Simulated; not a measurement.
# SnAu

The computed numbers are results of PBE with spin–orbit coupling (two-component spinors) in a plane-wave PAW code at 420 eV, Γ-centred 10×10×6 mesh, 0.05 eV Gaussian smearing. The datasets are the program's generated set soft_2.

```yaml
crystal:
  lattice:
    - [4.40702, 0.00000, 0.00000]
    - [-2.20351, 3.81659, 0.00000]
    - [0.00000, 0.00000, 5.62535]
  atoms:
    - { symbol: Sn, position: [0.33333, 0.66667, 0.25000] }
    - { symbol: Sn, position: [0.66667, 0.33333, 0.75000] }
    - { symbol: Au, position: [0.00000, 0.00000, 0.00000] }
    - { symbol: Au, position: [0.00000, 0.00000, 0.50000] }
```

The chain of runs began from a cell as deposited in COD, expanded in volume. Of that entry: the entry's cell lengths or inner coordinates differ somewhat from later room-temperature determinations.

The cell is relaxed to zero pressure at this level.

Path: Γ–M–K–Γ–A–L–H–A | L–M | H–K, with Γ = (0.000, 0.000, 0.000), M = (0.500, 0.000, 0.000), K = (0.333, 0.333, 0.000), A = (0.000, 0.000, 0.500), L = (0.500, 0.000, 0.500), H = (0.333, 0.333, 0.500) in reciprocal vectors of the calculation's cell.

Is it a metal or an insulator, and if it has a gap, where are the band edges on this path?

A metal: bands cross the Fermi level.

Bands as a text map, energy in eV from the Fermi level (dashes), each leg drawn with the same width:
```
  5.57 |**  * *  **  *********       **   **     * *   **
  5.14 |  ** *     *       *        ** *         ** *    
  4.71 |   ***  *   **           *** ** *   ***   **     
  4.29 | ***** *      *  ***** **    * * *** * * ** *    
  3.86 |*******      **** *   *     *  *        ***  *   
  3.43 | *               *                    * *    *   
  3.00 |* *    *     *******       *    *      *     **  
  2.57 |*           ** **  **            * *   *         
  2.14 | * *    *   ***  ** **    *      ***  **      ** 
  1.71 |         ****    *** ** **        * ***         *
  1.29 |* *      * *   ** *   **          *  *  *      * 
  0.86 |    ***** **     * *   **            **  **     *
  0.43 |** *     *    ***        *       *  **           
  0.00 |--*----**-*---------**----*------***---*--------*
 -0.43 | *  *    *    *    *            *     * *      * 
 -0.86 |****  * *  * ******   *    *    **     * *    *  
 -1.29 |   *** * ** *               *           * *   * *
 -1.71 |  * *****  **                * *         ** ** * 
 -2.14 |     **      *         *      * *       *****    
 -2.57 |    *  *                                *     *  
 -3.00 |*  ***  *****  *        *   ****      **  *******
 -3.43 | **  ***** **** **       ***        *******  *** 
 -3.86 |********************    *********   *************
 -4.29 |  ************   *******    ********  ***********
 -4.71 |****    *******************************    ******
 -5.14 |  ************  **      *********   *************
 -5.57 |***  *** **  ******* ************** **  ****   **
 -6.00 | * ********** * *********************************
        Γ    M    K    Γ    A    L    H    AL     MH    K
```

Run time: 3 min on 4 threads of AMD EPYC 7R43 64-Core Processor (Zen 3), with other jobs on the host, peak memory 2.1 GiB.
